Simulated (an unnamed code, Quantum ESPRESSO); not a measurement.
Given: the input of a run of Quantum ESPRESSO 7.5 on ZrSeS. Atoms were shifted at random by some hundredths of an Å from the given cell, which wasn't relaxed again for these runs. The cell comes from a database or a generator and needn't be the stable form of this composition.

pw.in

```
&CONTROL
  calculation = 'scf'
  prefix = 'pwscf'
  outdir = './tmp'
  pseudo_dir = './pseudo'
  tprnfor = .true.
  tstress = .true.
  disk_io = 'nowf'
/
&SYSTEM
  ibrav = 0
  nat = 3
  ntyp = 3
  ecutwfc = 45
  ecutrho = 360
  nbnd = 19
  occupations = 'smearing'
  smearing = 'fd'
  degauss = 0.00367493
/
&ELECTRONS
  conv_thr = 6d-10
  electron_maxstep = 120
  mixing_beta = 0.5
/
ATOMIC_SPECIES
Zr    91.2240 zr_pbesol_v1.uspp.F.UPF
Se    78.9710 se_pbesol_v1.uspp.F.UPF
S     32.0600 s_pbesol_v1.4.uspp.F.UPF
CELL_PARAMETERS angstrom
   3.7500238339    0.0000000000    0.0000000000
  -1.8750119169    3.2476159049    0.0000000000
   0.0000000000    0.0000000000    6.2348208942
ATOMIC_POSITIONS crystal
Zr    -0.0099910000   -0.0210950000    0.0150260000
Se     0.6634430000    0.3359560000    0.7568670000
S      0.3404700000    0.6631350000    0.2309750000
K_POINTS automatic
8 8 5 0 0 0
```

Potentials or basis: GBRV 1.5 PBEsol.

Run with:

```sh
$ OMP_NUM_THREADS=1 mpirun -n 2 pw.x -nk 2 -in pw.in > pw.out
```

Translate it to the unnamed code. Potentials or basis there: all-electron LAPW, scalar-relativistic.

As run (cutoffs and basis follow the program's own potentials, and thresholds, step limits or extra output files can differ):

The input input.yaml:

```yaml
crystal:
  lattice:
    - [3.7500238339, 0.0, 0.0]
    - [-1.8750119169, 3.2476159049, 0.0]
    - [0.0, 0.0, 6.2348208942]
  atoms:
    - { symbol: Zr, position: [-0.009991, -0.021095, 0.015026] }
    - { symbol: Se, position: [0.663443, 0.335956, 0.756867] }
    - { symbol: S, position: [0.34047, 0.663135, 0.230975] }
kpoints:
  mp_grid: { grid: [8, 8, 5] }
scf:
  occupations: { method: fermi_dirac, width: 0.05 }
hamiltonian:
  xc: pbesol
  pseudopotentials: { kind: all_electron, lapw: { basis_error: 0.001 } }
output:
  forces: true
  stress: true
  eigenvalues: true
  populations: true
```

Potentials or basis: all-electron LAPW, scalar-relativistic.

Run with:

```sh
$ dft run input.yaml --threads 2 --pin off --max-ram 8192MiB --backend cpu --events-out ev --progress --plain --runs-dir out
```

Both were run:

|  | Quantum ESPRESSO | unnamed code |
| --- | --- | --- |
| Pressure | -1.4 GPa | -1.3 GPa |
| Largest force | 0.272 eV/Å | 0.277 eV/Å |

Where the unnamed code's input types no cutoff or centring, it takes its own default and a Γ-centred mesh.

Pressure is positive in compression.

Wall-clock with 3 atoms in the input: PBEsol single point in the unnamed code, 83 s on 2 threads, on Arm Neoverse V2. The hosts were shared with other jobs. The unnamed code was a development build.
